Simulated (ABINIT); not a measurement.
A run of ABINIT 10.8.3 (patched build) is set up as follows.

File run.abi:

```
# Pseudopotentials
pp_dirpath "./"
pseudos "Tm.GGA_PBE-JTH.xml, Sb.GGA_PBE-JTH.xml"

# Structure
acell 4.3171697419 4.3171697419 4.3171697419 Angstrom
rprim
     0.0000000000     0.7071067812     0.7071067812
     0.7071067812     0.0000000000     0.7071067812
     0.7071067812     0.7071067812     0.0000000000
ntypat 2
znucl 69 51
natom 2
typat 1 2
xred
     0.5000000000     0.5000000000     0.5000000000
     0.0000000000     0.0000000000     0.0000000000

# Plane-wave basis
ecut 25.0
pawecutdg 47.0

# k points
kptopt 1
ngkpt 5 5 5
nshiftk 1
shiftk 0.0 0.0 0.0

# Exchange and correlation
ixc -116133

# Bands and occupations
nband 27
occopt 3
tsmear 0.00183747

# Spin
nsppol 2
spinat
     0.0000000000     0.0000000000     2.0000000000
     0.0000000000     0.0000000000     0.0000000000

# SCF cycle
nstep 100
tolvrs 1.0e-9

# Output
iomode 3
prtwf 0
prtden 0
prteig 0
prtebands 0
enunit 2
```

Potentials or basis: JTH PAW PBE v2.0.

Run with:

```sh
$ abinit run.abi > log 2>&1
```

Problem. What does it give for the site moments?

Solution. Tm +0.03; Sb -0.00 μB.

Problem. Estimate the pressure.

Solution. 0.5 GPa.

Caveat: the magnetic or orbital state may not be the lowest; the PAW data sets were made with another functional, which shifts forces and pressure a little. The state reached can hang on the start; a lower one may exist.

The PBEsol single point behind this (2 atoms in its input) took 7.4 min of wall time on one thread of Arm Neoverse V1. The host was shared with other jobs, which can slow a run.
